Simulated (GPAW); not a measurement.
Cu3Ge:

```
CELL_PARAMETERS angstrom
2.72837 0.00000 0.00000
-1.36419 2.36284 0.00000
0.00000 0.00000 8.26948
ATOMIC_POSITIONS crystal
Ge 0.00000 0.00000 0.00000
Cu 0.66667 0.33333 0.25769
Cu 0.66667 0.33333 0.74231
Cu 0.00000 0.00000 0.50000
```

The cell comes from a database or a generator and needn't be the stable form of this composition.

| Quantity | Value |
| --- | --- |
| Program | GPAW 26.7.0 |
| Task | relaxation of cell and atoms |
| Functional | PBEsol |
| Dispersion | D3(BJ)+ATM |
| Potentials or basis | PAW data sets generated in the run's folder for this functional |
| Cutoff | 600 eV |
| Basis | pw |
| k mesh | 7 × 7 × 2 |
| Occupations | fermi-dirac, width 0.05 eV |
| Spin | no spin polarisation |

At the start: pressure -8.5 GPa; volume 13.33 Å³/atom.

How do energy, volume and symmetry change on relaxing?

Over 8 steps the energy falls by 25.8 meV/atom and the volume is 12.46 Å³/atom (-6.5 %); space group P-6m2 (No. 187, to 0.05 Å).

Step by step:
| step | energy change (eV) | largest force (eV/Å) | pressure (GPa) | volume (Å³) |
| --- | --- | --- | --- | --- |
| 1 | 0.0000 | 0.0491 | -8.46 | 53.31 |
| 2 | -0.0204 | 0.0535 | -7.66 | 52.91 |
| 3 | -0.0981 | 0.0774 | 1.17 | 49.43 |
| 4 | -0.1000 | 0.0675 | 0.04 | 49.80 |
| 5 | -0.1002 | 0.0595 | 0.05 | 49.80 |
| 6 | -0.1019 | 0.0284 | 0.03 | 49.80 |
| 7 | -0.1020 | 0.0296 | 0.04 | 49.80 |
| 8 | -0.1032 | 0.0185 | 0.05 | 49.83 |

Final structure:
```yaml
crystal:
  lattice:
    - [2.68457, 0.00000, 0.00000]
    - [-1.34229, 2.32491, 0.00000]
    - [0.00000, 0.00000, 7.98367]
  atoms:
    - { symbol: Ge, position: [0.00000, 0.00000, 0.00000] }
    - { symbol: Cu, position: [0.66667, 0.33333, 0.25520] }
    - { symbol: Cu, position: [0.66667, 0.33333, 0.74480] }
    - { symbol: Cu, position: [0.00000, 0.00000, 0.50000] }
```

Caveat: the k mesh is coarse (spacing up to 0.38 Å⁻¹), so the values aren't converged; with these Cu and Au data sets, volumes or pressures lay over 1.5 % or 2 GPa off other programs in two to four cells of ten; the real-space grid changes only in steps as the cell moves; pairwise dispersion overbinds metals, which lowers pressure and volume.

Cost: the GPAW run behind this (4 atoms in its input) took 2.7 min on one thread of Arm Neoverse V1. The host was shared, so the time is rough.
